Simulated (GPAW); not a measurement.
Write an ASE script for GPAW 26.7.0 that does the following.

```
Task                : relaxation of cell and atoms
Functional          : PBEsol
Potentials or basis : PAW data sets generated in the run's folder for this functional
Cutoff              : 800 eV
Basis               : pw
k mesh              : 7 × 7 × 6
Occupations         : fermi-dirac, width 0.05 eV
Spin                : no spin polarisation
Target pressure     : 10 GPa
Maxiter             : 150
Optimizer           : BFGS
Fmax                : 0.02 eV/Å
Max steps           : 60
Target pressure     : 10 GPa
Convergence         : density=1e-05 forces=0.0001
```

The system is B2W.

```
CELL_PARAMETERS angstrom
3.02000 0.00000 0.00000
-1.51000 2.61540 0.00000
0.00000 0.00000 3.05000
ATOMIC_POSITIONS crystal
W 0.00000 0.00000 0.00000
B 0.66667 0.33333 0.50000
B 0.33333 0.66667 0.50000
```

The input as run:

run.py

```python
from ase import Atoms
from ase.filters import FrechetCellFilter
from ase.io import write
from ase.optimize import BFGS
from ase.units import GPa
from gpaw import GPAW, PW, setup_paths

setup_paths.insert(0, '.')

atoms = Atoms(['W', 'B', 'B'],
              cell=[[3.02, 0.0, 0.0],
                    [-1.51, 2.6153967194, 0.0],
                    [0.0, 0.0, 3.05]],
              scaled_positions=[[0.0, 0.0, 0.0],
                                [0.6666666667, 0.3333333333, 0.5],
                                [0.3333333333, 0.6666666667, 0.5]],
              pbc=True)

calc = GPAW(mode=PW(800),
            xc='PBEsol',
            kpts={'size': (7, 7, 6), 'gamma': True},
            occupations={'name': 'fermi-dirac', 'width': 0.05},
            nbands=21,
            convergence={'density': 1e-05, 'forces': 0.0001},
            maxiter=150,
            txt='gpaw.txt')
atoms.calc = calc
opt = BFGS(FrechetCellFilter(atoms, scalar_pressure=10 * GPa), trajectory='relax.traj', logfile='-')
done = opt.run(fmax=0.02, steps=60)
calc.write('gs.gpw')
write('result.traj', atoms)
print('Converged:', done)
print('Cell:', atoms.cell.cellpar().round(4))
print('Volume:', round(atoms.get_volume(), 4))
print(atoms.get_scaled_positions().round(5))
```

Potentials or basis: PAW data sets generated in the run's folder for this functional, pw.

Run with:

```console
$ gpaw-setup -f PBEsol B W
$ OMP_NUM_THREADS=1 python run.py
```

Results of the run:

```json
{
  "Relaxed volume": "8.41 Å³/atom",
  "Relaxed cell": "a = 3.013 Å, b = 3.013 Å, c = 3.208 Å, α = 90.00°, β = 90.00°, γ = 120.00°",
  "Space group after relaxing (to 0.05 Å)": "P6/mmm (No. 191)",
  "Energy change on relaxing (the enthalpy is what falls)": "-57.1 meV/atom",
  "Ionic steps": "8",
  "Pressure after relaxing": "9.9 GPa",
  "Band gap on the k mesh": "none (metal or under the smearing width)"
}
```

Caveat: the real-space grid changes only in steps as the cell moves.

Wall time 88 s on 1 thread of Arm Neoverse V2, on a shared host, peak memory 0.25 GiB.
